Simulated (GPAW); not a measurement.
Input of a GPAW 26.7.0 run:

Contents of run.py:

```python
import json
import numpy as np
from ase import Atoms
from ase.dft.bandgap import bandgap
from ase.io import write
from ase.units import GPa
from gpaw import GPAW, PW

atoms = Atoms(['Bi', 'Na'],
              cell=[[3.1611110198, 0.0, 0.0],
                    [0.0, 3.1611110198, 0.0],
                    [0.0, 0.0, 4.518251254]],
              scaled_positions=[[0.0, 0.0, 0.0],
                                [0.5, 0.5, 0.5]],
              pbc=True)

calc = GPAW(mode=PW(680),
            xc='LDA',
            kpts={'size': (8, 8, 6), 'gamma': True},
            occupations={'name': 'fermi-dirac', 'width': 0.05},
            nbands=20,
            convergence={'density': 1e-05, 'energy': 1e-05},
            maxiter=150,
            txt='gpaw.txt')
atoms.calc = calc
energy = atoms.get_potential_energy()
forces = atoms.get_forces()
stress = atoms.get_stress()
calc.write('gs.gpw')
write('result.traj', atoms)
print(f'Energy: {energy:.6f} eV')
print('Forces (eV/A):')
print(forces.round(4))
print('Stress (GPa):', (stress / GPa).round(3))
print('Fermi level:', round(calc.get_fermi_level(), 4), 'eV')
print(f'Gap: {bandgap(calc)[0]:.4f} eV, direct: {bandgap(calc, direct=True)[0]:.4f} eV')

size = (12, 12, 10)
dense = calc.fixed_density(kpts={'size': size, 'gamma': True}, update_fermi_level=True,
                           convergence={'bands': 'CBM+2.0', 'eigenstates': 1e-7}, txt='dense.txt')
ef = dense.get_fermi_level()
index = np.round(dense.get_bz_k_points() * size).astype(int) % size
recip = 2 * np.pi * atoms.cell.reciprocal()
sheets = []
for s, e_kn in enumerate(dense.eigenvalues()):
    for n in range(e_kn.shape[1] - 2):
        if e_kn[:, n].min() < ef < e_kn[:, n].max():
            e = np.empty(size)
            e[tuple(index.T)] = e_kn[dense.get_bz_to_ibz_map(), n] - ef
            de = np.array([(np.roll(e, -1, c) - np.roll(e, 1, c)) * size[c] / 2 for c in range(3)])
            v = np.linalg.norm(np.einsum('vc,cxyz->vxyz', np.linalg.inv(recip), de), axis=0)
            w = np.exp(-(e / 0.1)**2) / (0.1 * np.pi**0.5)
            sheets.append({'spin': s, 'band': n, 'filled': (e < 0).mean(), 'dos': w.mean(), 'bottom': e.min(), 'top': e.max(),
                           'velocity': (w * v).sum() / w.sum() * 1.519267e5, 'slice': e[:, :, 0].round(3).tolist()})
            print(f'spin {s} band {n}: filled share {sheets[-1]["filled"]:.3f}, from {e.min():.3f} to {e.max():.3f} eV,',
                  f'{w.mean():.3f} states/eV, mean velocity {sheets[-1]["velocity"]:.3e} m/s')
print('Fermi level on the dense mesh:', round(ef, 4), 'eV,', len(sheets), 'sheets')
json.dump({'ef': ef, 'sheets': sheets}, open('fermi.json', 'w'))
```

Potentials or basis: the program's PAW data sets (release 1.2.1) made for this functional, pw.

Command:

```sh
$ OMP_NUM_THREADS=1 python run.py
```

**Question.** Predict the pressure.

**Answer.** 8.5 GPa.

**Question.** What does it give for the band gap on the k mesh?

**Answer.** None (metal or under the smearing width).

Stress tensor (GPa, compression positive):
```
9.26 0.00 0.00
0.00 9.26 0.00
0.00 0.00 6.90
```

Caveat: the cutoff is short for stress and forces, so pressures can be off by a GPa or more; spin-orbit coupling is left out, which moves the levels of the heavy elements.

The GPAW run behind this took 28 s of wall time on one thread of AMD EPYC 9R45 (Zen 5). The host was shared with other jobs.
